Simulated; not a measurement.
**TePb: relaxation of cell and atoms with RPBE+D3(BJ)**

TePb:

```
CELL_PARAMETERS angstrom
0.00000 3.23100 3.23100
3.23100 0.00000 3.23100
3.23100 3.23100 0.00000
ATOMIC_POSITIONS crystal
Pb 0.00000 0.00000 0.00000
Te 0.50000 0.50000 0.50000
```

```yaml
Program: an electronic-structure code
Task: relaxation of cell and atoms
Functional: RPBE
Dispersion: D3(BJ)
Potentials_or_basis: built-in PAW
Cutoff: "420 eV (not typed: the program's choice for these potentials)"
k_mesh: 7 × 7 × 7
Occupations: fermi-dirac, width 0.05 eV
Spin: no spin polarisation
```

| Quantity | Value |
| --- | --- |
| Relaxed volume | 26.98 Å³/atom |
| Relaxed cell | a = 4.242 Å, b = 4.242 Å, c = 4.242 Å, α = 60.00°, β = 60.00°, γ = 60.00° |
| Space group after relaxing (to 0.05 Å) | Fm-3m (No. 225) |
| Energy gained by relaxing | 271.8 meV/atom |
| Ionic steps | 6 |
| Pressure after relaxing | 0.0 GPa |

The path:
| step | energy change (eV) | largest force (eV/Å) | volume (Å³) |
| --- | --- | --- | --- |
| 1 | 0.0000 | 0.0000 | 67.46 |
| 2 | -0.4779 | 0.0000 | 58.07 |
| 3 | -0.5234 | 0.0000 | 51.82 |
| 4 | -0.5449 | 0.0000 | 54.15 |
| 5 | -0.5451 | 0.0000 | 53.96 |
| 6 | -0.5436 | 0.0000 | 53.96 |

Final structure:
```
CELL_PARAMETERS angstrom
0.00000 2.99923 2.99923
2.99923 0.00000 2.99923
2.99923 2.99923 0.00000
ATOMIC_POSITIONS crystal
Pb 0.00000 0.00000 0.00000
Te 0.50000 0.50000 0.50000
```

Levels at points of the mesh, in eV from the Fermi level:
```
           k point  band 11  band 12  band 13  band 14  band 15  band 16  band 17  band 18  band 19
(0.00, 0.00, 0.00)   -14.42    -5.12    -2.57    -2.57    -2.57     4.03     4.03     4.03     4.99
```

Wall time 5.7 s on 2 threads of Arm Neoverse V1 (shared host), peak memory 0.3 GiB.

Caveat: the volume moved by over 15 %; this odd mesh misses L, where the gap lies, so gap, dielectric constants and Born charges aren't listed; the plane-wave basis is chosen anew once the cell has moved, so the energies of steps on either side of that aren't comparable; the PAW data sets come from PBE, with cores solved anew for the run's functional, which leaves a small shift of forces and pressure. Spin-orbit coupling is left out, which matters for the levels of Pb, Te.
